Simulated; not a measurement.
Ge on a Sn site in SnO2

Level of theory: PBE, no spin polarisation, scalar-relativistic; plane waves to 420 eV (PAW set soft_2), k-mesh 2×2×2 shifted by half a step.

The relaxed host crystal (Kohn–Sham gap 0.68 eV):

```xyz
6
Lattice="4.8272 0.0000 0.0000 0.0000 4.8272 0.0000 0.0000 0.0000 3.2382" Properties=species:S:1:pos:R:3 pbc="T T T"
Sn    2.4136    2.4136    1.6191
Sn    0.0000    0.0000    0.0000
O     0.9337    3.8935    1.6191
O     3.8935    0.9337    1.6191
O     1.4799    1.4799    0.0000
O     3.3473    3.3473    0.0000
```

Supercell of 48 atoms, rows of the matrix [[1,1,-2],[-1,1,2],[1,-1,2]] times the cell vectors; Ge on a Sn site at (0.500, 0.500, 0.500) in fractions of the cell above. Atoms are relaxed at the host's cell.

Task: How does the lattice relax around the defect, and where do the electrons go?

Result: Distances from the Ge atom (Å), by shell of the perfect crystal:

```
shell  perfect crystal  relaxed, charge 0
  6 O             2.09               1.97
 2 Sn             3.24               3.20
```

```tsv
charge	gap of the cell on the mesh (eV)	carriers
0	1.66	none in the bands
```

On this mesh the host's own supercell has a gap of 1.81 eV.

Formation energy of the neutral defect: 0.61 eV, taking atoms from and to the elements' standard states (no corrections for gases), so it belongs to those chemical potentials alone.

Caveats: semilocal functionals make gaps too small, which shifts levels too; small supercell, so energies and levels can be off by tenths of an eV; the atoms kept the symmetry of the start, so a distorted state could lie lower.

Germanium draws its six oxygen neighbours inward, from 2.09 to 1.97 Å, as expected for a tetravalent ion with a smaller radius than the tin it replaces. The nearest Sn atoms barely follow, so the misfit is taken up mainly by the oxygen shell. The Ge–O bonds remain longer than in rutile GeO2, which suggests that the surrounding lattice holds them under tension.

Because Ge and Sn share a group and the same formal oxidation state, the neutral substitution leaves no electrons or holes in the bands: it is isovalent and not a donor in this state. The sampled gap narrows from 1.81 to 1.66 eV, possibly because the stretched Ge–O bonds lower antibonding states of Ge 4s character. Both values far exceed the host gap of 0.68 eV, probably because the shifted mesh misses the zone centre, where the dispersive, s-like conduction band has its minimum. The narrowing is therefore no measure of the shift of the true band edge, and whether Ge can trap an added electron remains open.

Cost: 4 of the runs behind this (inputs of 6 to 48 atoms) took 2.2 to 39 s of wall time each, on 8 threads of Arm Neoverse V1. For example: PBE single point (48 atoms), 5.4 s; PBE cell relaxation (6 atoms), 8.3 s; PBE relaxation (48 atoms), 39 s. Launch command: `dft run input.yaml --threads 8 --pin off --max-ram 16384MiB --backend cpu --events-out ev --progress --plain --runs-dir out`. The times give a sense of scale, and aren't a controlled comparison. The machines were shared, so the times are rough. The program was a development build.
